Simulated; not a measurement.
The system is RbCdF3.

```xyz
5
Lattice="4.4250 0.0000 0.0000 0.0000 4.4250 0.0000 0.0000 0.0000 4.4250" Properties=species:S:1:pos:R:3 pbc="T T T"
Cd    2.2125    2.2125    2.2125
Rb    0.0000    0.0000    0.0000
F     2.2125    2.2125    0.0000
F     2.2125    0.0000    2.2125
F     0.0000    2.2125    2.2125
```

The cell comes from a database or a generator and needn't be the stable form of this composition.

- Program: an electronic-structure code
- Task: relaxation of cell and atoms
- Functional: PBE
- Dispersion: D4
- Potentials or basis: built-in PAW
- Cutoff: 420 eV (not typed: the program's choice for these potentials)
- k mesh: 5 × 5 × 5
- Occupations: fermi-dirac, width 0.05 eV
- Spin: no spin polarisation

At the start: volume 17.33 Å³/atom.

Problem. How do energy, volume and symmetry change on relaxing?

Solution. It ends after 6 steps and the volume is 17.85 Å³/atom (+3.0 %); space group Pm-3m (No. 221, to 0.05 Å).

Step by step:
| step | energy change (eV) | largest force (eV/Å) | volume (Å³) |
| --- | --- | --- | --- |
| 1 | 0.0000 | 0.0000 | 86.64 |
| 2 | -0.0070 | 0.0000 | 88.92 |
| 3 | -0.0068 | 0.0000 | 89.00 |
| 4 | -0.0144 | 0.0000 | 89.00 |
| 5 | -0.0139 | 0.0000 | 89.24 |
| 6 | -0.0147 | 0.0000 | 89.24 |

Final structure:
```xyz
5
Lattice="4.4687 0.0000 0.0000 0.0000 4.4687 0.0000 0.0000 0.0000 4.4687" Properties=species:S:1:pos:R:3 pbc="T T T"
Cd    2.2343    2.2343    2.2343
Rb    0.0000    0.0000    0.0000
F     2.2343    2.2343    0.0000
F     2.2343    0.0000    2.2343
F     0.0000    2.2343    2.2343
```

Caveat: the plane-wave basis is chosen anew once the cell has moved, so the energies of steps on either side of that aren't comparable; the pressure holds a Pulay correction of +0.4 GPa for the finite cutoff.

The PBE+D4 cell relaxation behind this (5 atoms in its input) took 7.2 s on 2 threads of Arm Neoverse V1, with a peak memory of 0.34 GiB. The command was `dft run input.yaml --threads 2 --pin off --max-ram 5632MiB --backend cpu --events-out ev --progress --plain --runs-dir out`. The host was shared, so the time is rough. The program was a development build.
